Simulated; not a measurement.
## Where the states of InPt₃ lie

```
CELL_PARAMETERS angstrom
3.98800 0.00000 0.00000
0.00000 3.98800 0.00000
0.00000 0.00000 3.98800
ATOMIC_POSITIONS crystal
In 0.00000 0.00000 0.00000
Pt 0.50000 0.50000 0.00000
Pt 0.00000 0.50000 0.50000
Pt 0.50000 0.00000 0.50000
```

The cell comes from COD entry 9009698, which wasn't checked; take it as a given geometry.

Spin polarisation is left out, and whether a magnetic state lies lower isn't shown here.

No spin–orbit coupling, which matters for the heavy atoms here.

These are results of DFT, PBE, all-electron LAPW, scalar-relativistic, not measurements.

Settings: a Γ-centred 10×10×10 k mesh, Fermi–Dirac smearing of 0.05 eV, basis error target 0.5 meV/atom, no spin polarisation.

States per eV and cell, averaged over 0.4 eV, from -9.8 to 5.6 eV, with energies (bin centres) from the Fermi level; empty bins are left out. The partial columns, the largest 4 alone, are projections on Löwdin-orthogonalised atomic shells (those that the program's projection atoms carry: the occupied ones and, for some elements, an empty d or f shell; other empty shells have no column), summed over atoms of an element. Weights on diffuse s and p shells depend on that basis and aren't pure angular character.

| E (eV) | total | Pt 5d | In 5p | Pt 6s | In 5s |
| --- | --- | --- | --- | --- | --- |
| -9.7 | 0.29 | 0.01 | 0.04 | 0.16 | 0.08 |
| -9.3 | 0.38 | 0.01 | 0.06 | 0.19 | 0.10 |
| -8.9 | 0.47 | 0.02 | 0.08 | 0.21 | 0.13 |
| -8.5 | 0.60 | 0.04 | 0.10 | 0.25 | 0.19 |
| -8.1 | 0.82 | 0.10 | 0.11 | 0.28 | 0.30 |
| -7.7 | 1.51 | 0.51 | 0.12 | 0.26 | 0.59 |
| -7.3 | 0.79 | 0.25 | 0.09 | 0.13 | 0.29 |
| -6.9 | 0.52 | 0.13 | 0.14 | 0.17 | 0.06 |
| -6.5 | 2.02 | 1.01 | 0.35 | 0.46 | 0.16 |
| -6.1 | 2.44 | 1.43 | 0.34 | 0.44 | 0.19 |
| -5.7 | 2.17 | 1.31 | 0.39 | 0.42 | 0.02 |
| -5.3 | 4.04 | 3.21 | 0.38 | 0.37 | 0.02 |
| -4.9 | 7.09 | 6.37 | 0.31 | 0.30 | 0.02 |
| -4.5 | 5.52 | 4.88 | 0.38 | 0.16 | 0.03 |
| -4.1 | 4.97 | 4.28 | 0.42 | 0.18 | 0.02 |
| -3.7 | 5.79 | 5.18 | 0.39 | 0.12 | 0.02 |
| -3.3 | 5.90 | 5.24 | 0.40 | 0.13 | 0.02 |
| -2.9 | 3.39 | 2.95 | 0.25 | 0.10 | 0.02 |
| -2.5 | 3.49 | 3.18 | 0.15 | 0.09 | 0.02 |
| -2.1 | 5.91 | 5.63 | 0.09 | 0.10 | 0.01 |
| -1.7 | 8.73 | 8.27 | 0.12 | 0.21 | 0.01 |
| -1.3 | 6.03 | 5.40 | 0.14 | 0.34 | 0.03 |
| -0.9 | 3.62 | 3.16 | 0.12 | 0.13 | 0.12 |
| -0.5 | 3.39 | 2.52 | 0.14 | 0.21 | 0.30 |
| -0.1 | 3.38 | 2.83 | 0.12 | 0.12 | 0.19 |
| 0.3 | 1.56 | 1.29 | 0.08 | 0.03 | 0.10 |
| 0.7 | 0.24 | 0.16 | 0.07 | 0.00 | 0.00 |
| 1.1 | 0.47 | 0.27 | 0.16 | 0.02 | 0.00 |
| 1.5 | 1.69 | 0.91 | 0.51 | 0.18 | 0.03 |
| 1.9 | 2.01 | 0.91 | 0.63 | 0.26 | 0.11 |
| 2.3 | 1.35 | 0.47 | 0.45 | 0.22 | 0.11 |
| 2.7 | 1.28 | 0.36 | 0.45 | 0.23 | 0.13 |
| 3.1 | 1.05 | 0.24 | 0.35 | 0.24 | 0.13 |
| 3.5 | 1.12 | 0.21 | 0.28 | 0.31 | 0.22 |
| 3.9 | 1.26 | 0.22 | 0.26 | 0.38 | 0.26 |
| 4.3 | 0.99 | 0.16 | 0.24 | 0.34 | 0.12 |
| 4.7 | 1.58 | 0.21 | 0.40 | 0.59 | 0.12 |
| 5.1 | 1.59 | 0.17 | 0.40 | 0.56 | 0.13 |
| 5.5 | 1.31 | 0.12 | 0.30 | 0.48 | 0.11 |

Problem. Which of the resolved shells contributes most within 0.3 eV of the Fermi level?

Solution. Pt 5d, with 83 % of all states there; In 5s follows with 6 %.

Problem. Where is the centre of the filled Pt 5d states between -14 eV and the top of the filled states?

Solution. -3.14 eV from the Fermi level.

The run behind this (4 atoms in its input) took 70 s on one thread (processor not recorded). The command was `dft run input.yaml --threads 1 --pin off --max-ram 3072MiB --backend cpu --events-out ev --progress --plain --runs-dir out`. The program was a development build.
